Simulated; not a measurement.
SiO₂ (P3_121) from a database structure, relaxed with r2SCAN in a PAW code. Space group P3_121 (No. 152), trigonal; conventional cell a = 4.920 Å, c = 5.415 Å, 12.61 Å³ an atom. Si is surrounded by 4 O at 1.61–1.62 Å; O is surrounded by 2 Si at 1.61–1.62 Å.

The axes x, y and z are those of this cell:
```yaml
crystal:
  lattice:
    - [4.91955, 0.00000, 0.00000]
    - [-2.45977, 4.26045, 0.00000]
    - [0.00000, 0.00000, 5.41495]
  atoms:
    - { symbol: Si, position: [0.53111, 0.53111, 0.00000] }
    - { symbol: Si, position: [0.00000, 0.46889, 0.66667] }
    - { symbol: Si, position: [0.46889, 0.00000, 0.33333] }
    - { symbol: O, position: [0.26918, 0.41312, 0.78442] }
    - { symbol: O, position: [0.58688, 0.85607, 0.11775] }
    - { symbol: O, position: [0.14393, 0.73082, 0.45109] }
    - { symbol: O, position: [0.41312, 0.26918, 0.21558] }
    - { symbol: O, position: [0.73082, 0.14393, 0.54891] }
    - { symbol: O, position: [0.85607, 0.58688, 0.88225] }
```

Unstrained: The PBE gap is indirect, 5.946 eV (K to Γ), below the direct gap of 6.232 eV at Γ–A (0.10 of the way from Γ). r2SCAN gives an indirect gap of 6.601 eV, from K to Γ; the least direct gap is 6.886 eV at Γ–A (0.10 of the way from Γ). With HSE06 the valence top lies at K and the conduction bottom at Γ, 7.785 eV higher; the smallest vertical gap, at Γ–A (0.10 of the way from Γ), is 8.081 eV. Meshes: PBE 6×6×6, r2SCAN 6×6×6, HSE06 6×6×4. Strains are changes of length per length. After each strain the atoms were relaxed again with r2SCAN within the symmetry that the strain leaves, so tilts or polar shifts that break it weren't tested; points keep the names that they have in the unstrained zone. (Simulation; spin polarisation is off.)

Q: Estimate what uniaxial +1.0 % along z, other directions held does to the gap.

A: PBE: the gap goes from 5.946 to 5.920 eV (-0.026 eV). r2SCAN: the gap goes from 6.601 to 6.569 eV (-0.032 eV). HSE06: the gap goes from 7.785 to 7.754 eV (-0.031 eV). The r2SCAN energy rises by 0.4 meV an atom.

Q: Estimate what uniaxial -1.0 % along z, other directions held does to the gap.

A: PBE: the gap goes from 5.946 to 5.971 eV (+0.025 eV). r2SCAN: the gap goes from 6.601 to 6.630 eV (+0.029 eV). HSE06: the gap goes from 7.785 to 7.814 eV (+0.029 eV). The r2SCAN energy rises by 0.5 meV an atom.

Q: Estimate what uniaxial +2.0 % along z, other directions held does to the gap.

A: PBE: the gap goes from 5.946 to 5.890 eV (-0.056 eV). r2SCAN: the gap goes from 6.601 to 6.534 eV (-0.067 eV). HSE06: the gap goes from 7.785 to 7.719 eV (-0.066 eV). The r2SCAN energy rises by 1.6 meV an atom.

Q: Estimate what uniaxial -3.0 % along z, other directions held does to the gap.

A: PBE: the gap goes from 5.946 to 6.011 eV (+0.065 eV). r2SCAN: the gap goes from 6.601 to 6.679 eV (+0.078 eV). HSE06: the gap goes from 7.785 to 7.862 eV (+0.077 eV). The r2SCAN energy rises by 4.1 meV an atom.

Q: Estimate what uniaxial +3.0 % along z, other directions held does to the gap.

A: PBE: the gap goes from 5.946 to 5.859 eV (-0.087 eV). r2SCAN: the gap goes from 6.601 to 6.496 eV (-0.105 eV). HSE06: the gap goes from 7.785 to 7.683 eV (-0.102 eV). The r2SCAN energy rises by 3.5 meV an atom.

Q: Apply uniaxial -2.0 % along z, other directions held. How far does the gap move, against the unstrained cell?

A: PBE: the gap goes from 5.946 to 5.991 eV (+0.045 eV). r2SCAN: the gap goes from 6.601 to 6.655 eV (+0.054 eV). HSE06: the gap goes from 7.785 to 7.839 eV (+0.054 eV). The r2SCAN energy rises by 1.8 meV an atom.

The meshes of the hybrids are coarse, so their gaps aren't converged to the digits shown.

Wall time of the runs with 9 atoms in the input: PBE single point (7 runs), 4.6 to 5.3 s each on 2 threads; r2SCAN single point (7 runs), 11 to 12 s each on 2 threads; HSE06 single point (7 runs), 51 to 65 s each on one NVIDIA H100 GPU, with 2 threads. They ran on 2 threads of AMD EPYC 7R13 (Zen 3), plus one NVIDIA H100 GPU for 7 of the runs. Each time covers all that its run computed. The hosts were shared with other jobs. The program was a development build.
